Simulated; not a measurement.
The system is SnAs.

```
Sn As
1.0
     0.00000    2.84050    2.84050
     2.84050    0.00000    2.84050
     2.84050    2.84050    0.00000
Sn As
1 1
Direct
  0.00000 0.00000 0.00000
  0.50000 0.50000 0.50000
```

Base run:

| Quantity | Value |
| --- | --- |
| Program | unnamed code |
| Functional | PBEsol |
| Potentials or basis | built-in PAW |
| Cutoff | 420 eV |
| Density cutoff | 1680 eV |
| k mesh | 8 × 8 × 8 |
| Occupations | fermi-dirac, width 0.05 eV |
| Spin | no spin polarisation |

Its results: band gap on the k mesh none (metal or under the smearing width); pressure 1.4 GPa.

Problem. After a change of settings the same cell gave: band gap on the k mesh none (metal or under the smearing width); pressure -0.4 GPa. Which change was it?
A. functional from PBEsol to BLYP
B. k mesh from 8 × 8 × 8 to 6 × 6 × 6; spin from no spin polarisation to spin-orbit coupling, no magnetisation; potential files from those of the base run to others of the same set
C. functional from PBEsol to r2SCAN; cutoff from 420 eV to 500 eV; density cutoff from 1680 eV to 2000 eV
D. functional from PBEsol to LDA

Solution. D.

LDA binds more tightly than PBEsol, so the same cell stands under less pressure.

Caveats: the PAW data sets come from PBE, with cores solved anew for the run's functional, which leaves a small shift of forces and pressure.

Not every run made on this cell is shown here.

Cost: 8 timed runs behind this (inputs of 2 atoms) took 0.66 s to 2 min of wall time each (median 3.9 s), on 2 threads of various Arm Neoverse and Intel Xeon processors. For example: LDA single point, 0.66 s; PBEsol band structure, 2.4 s; LDA band structure, 3.1 s; PBEsol band structure with spin-orbit coupling, 24 s. This isn't a like-for-like benchmark. The hosts were shared with other jobs. The program was a development build.
